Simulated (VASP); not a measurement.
Set up this calculation in VASP 6.6.1, as the native input.

| Property | Result |
| --- | --- |
| Task | single point |
| Functional | LDA |
| Potentials or basis | VASP PAW LDA potentials, release 64 (Rb_sv, Cl) |
| Cutoff | 520 eV |
| k mesh | 6 × 6 × 6 |
| Occupations | gaussian, width 0.01 eV |
| Spin | no spin polarisation |
| Dipole correction | no |
| Further INCAR settings | ALGO = Normal; EDIFF = 1e-06; NBANDS = 15 |

The structure of RbCl lies in POSCAR:

```
RbCl
1.0
    3.9324571035      0.0000000000      0.0000000000
    0.0000000000      3.9324571035      0.0000000000
    0.0000000000      0.0000000000      3.9324571035
Rb Cl
1 1
Direct
    0.0000000000      0.0000000000      0.0000000000
    0.5000000000      0.5000000000      0.5000000000
```

Measurements of this composition are mostly on another form, of space group No. 225.

The input as run:

INCAR

```
SYSTEM = RbCl
  PREC = Accurate
  ENCUT = 520
  EDIFF = 1E-6
  ISMEAR = 0
  SIGMA = 0.01
  LREAL = .False.
  LASPH = .True.
  NELM = 100
  ALGO = Normal
  ISIF = 2
  LWAVE = .False.
  LCHARG = .False.
  GGA = CA
  NBANDS = 15
```

KPOINTS

```
regular mesh
0
Gamma
  6 6 6
  0 0 0
```

Potentials or basis: VASP PAW LDA potentials, release 64 (Rb_sv, Cl).

Launch:

```bash
$ cat potpaw_LDA.64/Rb_sv/POTCAR potpaw_LDA.64/Cl/POTCAR > POTCAR
$ mpirun -np 1 vasp_std > vasp.out
```

Results of the run:

```json
{
 "Pressure": "-2.3 GPa",
 "Band gap on the k mesh": "4.55 eV, indirect (least direct gap 4.64 eV)"
}
```

It took 8.4 s on 1 thread of Intel(R) Xeon(R) Platinum 8488C (Sapphire Rapids) (shared host), peak memory 0.15 GiB.
